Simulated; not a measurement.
## Si: comparing deformations

All numbers below come from an electronic-structure code, DFT LDA, scalar-relativistic, plane waves, PAW. Cutoff 420 eV, Γ-centred 12×12×6 k-points, Gaussian smearing of 0.03 eV. No spin polarisation. Energies are free energies at this smearing, counted from the undisturbed cell; pressure is positive in compression.

Reference structure (relaxed at this level; this form isn't the usual structure):

```xyz
4
Lattice="3.8020 0.0000 0.0000 -1.9010 3.2926 0.0000 0.0000 0.0000 6.2891" Properties=species:S:1:pos:R:3 pbc="T T T"
Si    0.0000    2.1951    0.3964
Si    1.9010    1.0975    3.5410
Si    0.0000    2.1951    2.7481
Si    1.9010    1.0975    5.8927
```

The cell is strained by ε times a Voigt pattern (xx, yy, zz, yz, xz, xy; engineering shear) with fractional coordinates fixed. τ = (1/V0) dE/dε comes from the stress tensor. Of each scan, only the three points used here are listed.

```csv
pattern,ε,τ (GPa)
"(1, 1, 0, 0, 0, 0)",-0.0150,-8.57
"(1, 1, 0, 0, 0, 0)",0.0000,-0.01
"(1, 1, 0, 0, 0, 0)",0.0150,7.53
"(1, -1, 0, 0, 0, 0)",-0.0250,-8.83
"(1, -1, 0, 0, 0, 0)",0.0000,0.00
"(1, -1, 0, 0, 0, 0)",0.0250,9.03
```

Q: Which constants do the scans give, and which deformation costs least for the same size of strain tensor?

A: The slope dτ/dε at zero (parabola through three points) is pᵀCp: (1, 1, 0, 0, 0, 0) gives C11 + C22 + 2 C12 = 537 GPa; (1, -1, 0, 0, 0, 0) gives C11 + C22 − 2 C12 = 357 GPa. The size of the strain tensor, ε:ε, is ε² times 2.0, 2.0. Per unit of it the stiffnesses are 268, 179 GPa, so (1, -1, 0, 0, 0, 0) is the softest of these: at ε:ε = (1 %)² the quadratic term costs 1.10 meV/atom against 1.65 for the stiffest. These are clamped-ion values.

Forces appear on the atoms along this scan, and letting them relax would lower the energy and soften the response. The gap closes along the scan, which can put kinks into the curve.

Run times: 19 of the runs behind this (LDA single point; inputs of 4 atoms) took 3.1 to 10 s of wall time each (median 5.8 s), on one thread of Intel Xeon Platinum 8375C (Ice Lake). Launch command: `dft run input.yaml --threads 1 --pin off --max-ram 2560MiB --backend cpu --events-out ev --progress --plain --runs-dir out`. The hosts were shared with other jobs. The program was a development build.
